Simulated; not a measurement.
**Ta$_{2}$C: do energies and stresses tell the same story?**

Level of theory: DFT PBE, scalar-relativistic, plane waves, PAW.

Plane waves to 420 eV, a k mesh through Γ of 18×18×8 on the computed 3-atom cell and Gaussian smearing (0.10 eV); no spin polarisation.

Relaxed cell: P-3m1, a = 3.122 Å, b = 3.122 Å, c = 4.961 Å, α = 90.00°, β = 90.00°, γ = 120.00°, 3 atoms in the primitive cell.

Energies at zero smearing and pressures from the stress tensor, at volumes with shape and atoms relaxed:
```tsv
V (Å³/atom)	E − E(first) (meV/atom)	P (GPa)
12.286	0.00	43.01
12.705	-94.46	29.59
13.123	-156.37	18.12
13.542	-190.56	8.33
13.961	-201.14	0.00
14.380	-191.62	-7.10
14.799	-164.97	-13.15
15.357	-107.21	-19.77
```

Question: Check P = −dE/dV between neighbouring volumes, and get the bulk modulus from the pressures alone.

Answer: With 1 eV/Å³ = 160.2 GPa:
```tsv
middle V (Å³/atom)	−ΔE/ΔV (GPa)	mean P (GPa)
12.495	36.134	36.303
12.914	23.684	23.855
13.333	13.077	13.226
13.752	4.048	4.167
14.170	-3.643	-3.553
14.589	-10.194	-10.125
15.078	-16.570	-16.456
```

The two differ by 0.17 GPa at most. The mean of two end pressures misses the average over a step by about ΔV² P″/12, up to 0.18 GPa here; with that taken off 0.02 GPa remains. Around V = 13.961 Å³/atom, the two neighbours give B = −V ΔP/ΔV = 13.961 × 15.44 / 0.838 = 257.3 GPa, against B0 = 255.5 GPa from the Birch–Murnaghan fit of the energies.

Spin–orbit coupling is left out, which can shift energies with elements as heavy as these.

Wall times with 3 atoms in the input, where recorded: PBE cell relaxation, 67 s on one thread of Intel Xeon Platinum 8488C (Sapphire Rapids); PBE single point, 68 s on one thread of Arm Neoverse V1; PBE fixed-volume relaxation (7 runs), 67 to 81 s each on one thread of Arm Neoverse V1. Each time covers all that its run computed. The hosts were shared, and the program was a development build.
